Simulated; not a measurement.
Crystal: TaRu.

```
CELL_PARAMETERS angstrom
3.18700 0.00000 0.00000
0.00000 3.18700 0.00000
0.00000 0.00000 3.18700
ATOMIC_POSITIONS crystal
Ta 0.50000 0.50000 0.50000
Ru 0.00000 0.00000 0.00000
```

- Program: an electronic-structure code
- Task: relaxation of cell and atoms
- Functional: PBE
- Dispersion: D3(BJ)
- Potentials or basis: built-in PAW
- Cutoff: 420 eV (not typed: the program's choice for these potentials)
- k mesh: 8 × 8 × 8
- Occupations: fermi-dirac, width 0.05 eV
- Spin: no spin polarisation

At the start: volume 16.19 Å³/atom.

Problem. Where does the relaxation end?

Solution. It ends after 4 steps and the volume is 15.59 Å³/atom (-3.7 %); space group Pm-3m (No. 221, to 0.05 Å).

The path:
```
step  energy change (eV)  largest force (eV/Å)  volume (Å³)
   1              0.0000                0.0000        32.37
   2             -0.0350                0.0000        31.35
   3             -0.0357                0.0000        31.18
   4             -0.0352                0.0000        31.18
```

Final structure:
```xyz
2
Lattice="3.1476 0.0000 0.0000 0.0000 3.1476 0.0000 0.0000 0.0000 3.1476" Properties=species:S:1:pos:R:3 pbc="T T T"
Ta    1.5738    1.5738    1.5738
Ru    0.0000    0.0000    0.0000
```

Caveat: the plane-wave basis is chosen anew once the cell has moved, so the energies of steps on either side of that aren't comparable; pairwise dispersion overbinds metals, which lowers pressure and volume.

Timing: the PBE+D3(BJ) cell relaxation behind this (2 atoms in its input) needed 4.5 s (wall time) on 2 threads of Arm Neoverse V1, with a peak memory of 0.32 GiB. The command was `dft run input.yaml --threads 2 --pin off --max-ram 5632MiB --backend cpu --events-out ev --progress --plain --runs-dir out`. The host was shared with other jobs. The program was a development build.
